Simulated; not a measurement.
**Cu3Pd: further runs on the relaxed cell**

One table from this session's results is given with a row withheld; the runs are named, their logs left out.

Method: DFT PBE, scalar-relativistic, plane waves, PAW.

## The structure to begin with

The structure is cubic, space group Pm-3m (No. 221). The conventional cell has a = 3.720 Å, b = 3.720 Å, c = 3.720 Å, α = 90.00°, β = 90.00°, γ = 90.00°. Cu (site symmetry 4/mmm) is surrounded by 8 Cu at 2.63 Å and 4 Pd at 2.63 Å. Around Pd (site symmetry m-3m) lie 12 Cu at 2.63 Å.

Coordinates:

```
Cu Pd
1.0
     3.72036    0.00000    0.00000
     0.00000    3.72036    0.00000
     0.00000    0.00000    3.71918
Cu Pd
3 1
Direct
  0.00000 0.50000 0.50000
  0.50000 0.00000 0.50000
  0.50000 0.50000 0.00000
  0.00000 0.00000 0.00000
```

It is the result of an earlier relaxation at this level (volume 12.87 Å³/atom; gap on the mesh: none (metal)).

Set-up of the first run:

Contents of input.yaml:

```yaml
crystal:
  lattice:
    - [3.7203573193, 0.0, 0.0]
    - [0.0, 3.7203573193, 0.0]
    - [0.0, 0.0, 3.7191845151]
  atoms:
    - { symbol: Cu, position: [0.0, 0.5, 0.5] }
    - { symbol: Cu, position: [0.5, 0.0, 0.5] }
    - { symbol: Cu, position: [0.5, 0.5, 0.0] }
    - { symbol: Pd, position: [0.0, 0.0, 0.0] }
basis:
  ecutwfc: 420
kpoints:
  mp_grid: { grid: [12, 12, 12] }
  band_path:
    path:
      - [[0.0, 0.0, 0.0], [0.0, 0.5, 0.0], [0.5, 0.5, 0.0], [0.0, 0.0, 0.0], [0.0, 0.0, 0.5], [0.0, 0.5, 0.5], [0.5, 0.5, 0.5], [0.0, 0.0, 0.5]]
      - [[0.0, 0.5, 0.0], [0.0, 0.5, 0.5]]
      - [[0.5, 0.5, 0.0], [0.5, 0.5, 0.5]]
    npoints: 14
hamiltonian:
  xc: pbe
scf:
  occupations: { method: gaussian, width: 0.1 }
  n_extra_bands: 10
output:
  forces: true
  stress: true
  eigenvalues: true
  populations: true
  dos: { projected: true, de: 0.02, nscf_kmesh: { grid: [18, 18, 18] } }
  bader: true
  write_density: true
  write_potential: true
  elf: true
  volumetric_format: npy
```

The run is started by

```bash
> dft run input.yaml --threads 1 --pin off --max-ram 2560MiB --backend cpu --events-out ev --progress --plain --runs-dir out
```

Among the steps run: Static run: bands, density of states and charges; The cell as listed, for comparison; Volume × 0.97; Volume × 1.03; Volume × 0.94; The cell scaled to 1.06 of its volume; The cell scaled to 0.91 of its volume; Volume × 1.10; Point at V/V0 = 0.88.

One of the session's tables, all rows but one given; the rest of the session is left out.

It belongs to the step «Fit of the equation of state». 

| volume (Å³/atom) | energy above the lowest point (meV/atom) | pressure (GPa) |
| --- | --- | --- |
| 11.325 | 111.0 | 26.32 |
| 11.711 | 58.1 | 17.80 |
| 12.097 | 24.1 | 10.73 |
| 12.483 | 5.6 | 4.85 |
| 12.869 | 0.0 | -0.03 |
| 13.255 | ? | ? |
| 13.642 | 19.1 | -7.43 |
| 14.156 | 49.0 | -11.03 |

**Question.** Estimate the row for volume (Å³/atom) = 13.255.

Worked estimate for «energy above the lowest point (meV/atom)». A straight line through the neighbours (12.869, 0.0) and (13.642, 19.1) gives 0.0 + (19.1 − 0.0) × (13.255 − 12.869) / (13.642 − 12.869) = 9.5; a parabola fitted to 4 rows on both sides gives 5.3.

The run gave: energy above the lowest point (meV/atom): 5.1; pressure (GPa): -4.08. In «energy above the lowest point (meV/atom)» the line misses by +4.4 and the parabola by +0.2.

Caveats from the session: The projections leave out shells that the potentials don't hold, such as empty d states.

Wall time of the runs with 4 atoms in the input, where recorded: PBE fixed-volume relaxation (7 runs), 80 s to 1.9 min each on one thread of Arm Neoverse N1; PBE single point (2 runs), 51 s to 4.1 min each on one thread of Arm Neoverse N1; PBE cell relaxation, 2.6 min on one thread of Arm Neoverse V2. Each time covers all that its run computed. The hosts were shared with other jobs. The program was a development build.
